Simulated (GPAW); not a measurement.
AlAs, 2 atoms in the cell. Symmetry: F-43m, No. 216, cubic system. The conventional cell has a = 5.661 Å, b = 5.661 Å, c = 5.661 Å, α = 90.00°, β = 90.00°, γ = 90.00°. Around As (site symmetry -43m) lie 4 Al at 2.45 Å. Around Al (site symmetry -43m) lie 4 As at 2.45 Å. 

```yaml
Program: GPAW 26.7.0
Task: relaxation of cell and atoms
Functional: RPBE
Potentials_or_basis: the program's PAW data sets (release 1.2.1) made for this functional
Cutoff: 600 eV
Basis: pw
k_mesh: 8 × 8 × 8
Occupations: fermi-dirac, width 0.05 eV
Spin: no spin polarisation
Maxiter: 150
Optimizer: LBFGS
Fmax: 0.02 eV/Å
Max_steps: 100
Convergence: density=1e-05 forces=0.0001
```

Potentials or basis: the program's PAW data sets (release 1.2.1) made for this functional, pw.

Launch:

```console
$ OMP_NUM_THREADS=1 python run.py
```

Hardware: 1 thread of Arm Neoverse V2, on a shared host.

Question: How long does it take, and how much memory?

Answer: Run time: 31 s on 1 thread of Arm Neoverse V2, on a shared host, peak memory 0.19 GiB. Counts: scf iterations 37, plane waves 1540, bands 11, k points 29, ion steps 4.
